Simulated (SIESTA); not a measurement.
HgS:

```
Hg S
1.0
     4.14500    0.00000    0.00000
    -2.07250    3.58968    0.00000
     0.00000    0.00000    9.49600
Hg S
3 3
Direct
  0.28020 0.28020 0.00000
  0.00000 0.71980 0.33333
  0.71980 0.00000 0.66667
  0.51110 0.51110 0.50000
  0.00000 0.48890 0.83333
  0.48890 0.00000 0.16667
```

Measurements of this composition are mostly on another form, of space group No. 152.

Program: SIESTA 5.4.2. Alike in all runs: no spin polarisation; cell as given; smearing fermi-dirac 0.05 eV; grid cutoff 800 Ry; energy shift 0.003 Ry.

Task: Order these runs on this cell by their pressure, lowest first.
A. level PBE; potentials or basis PseudoDojo 0.4 standard (PBE files), DZP (energy shift 0.003 Ry; two zetas on semicore shells); k mesh 6 × 6 × 2; wannier functions 39; bands left out below 0; projections ["S:s", "S:p", "Hg:s", "Hg:p", "Hg:d"]; wannier mesh 5 × 5 × 2
B. level LDA; potentials or basis PseudoDojo 0.4 standard (LDA files), DZP (energy shift 0.003 Ry; two zetas on semicore shells); k mesh 8 × 8 × 3
C. level PBEsol; potentials or basis PseudoDojo 0.4 standard (PBEsol files), DZP (energy shift 0.003 Ry; two zetas on semicore shells); k mesh 8 × 8 × 3

Result: B (-1.8 GPa), C (0.4 GPa), A (4.3 GPa).

Caveats: short orbitals over semicore shells can move pressures by several GPa; the basis of atomic orbitals isn't converged, which shifts pressures, moduli and gaps.

Timing: 3 timed runs behind this (inputs of 6 atoms) needed 34 s to 2.5 min of wall time each, on one thread of various AMD EPYC, Arm Neoverse and Intel Xeon processors. Among them: PBEsol single point, 34 s; LDA band structure, 2 min. Each time covers all that its run computed. The hosts were shared with other jobs, which can slow a run.
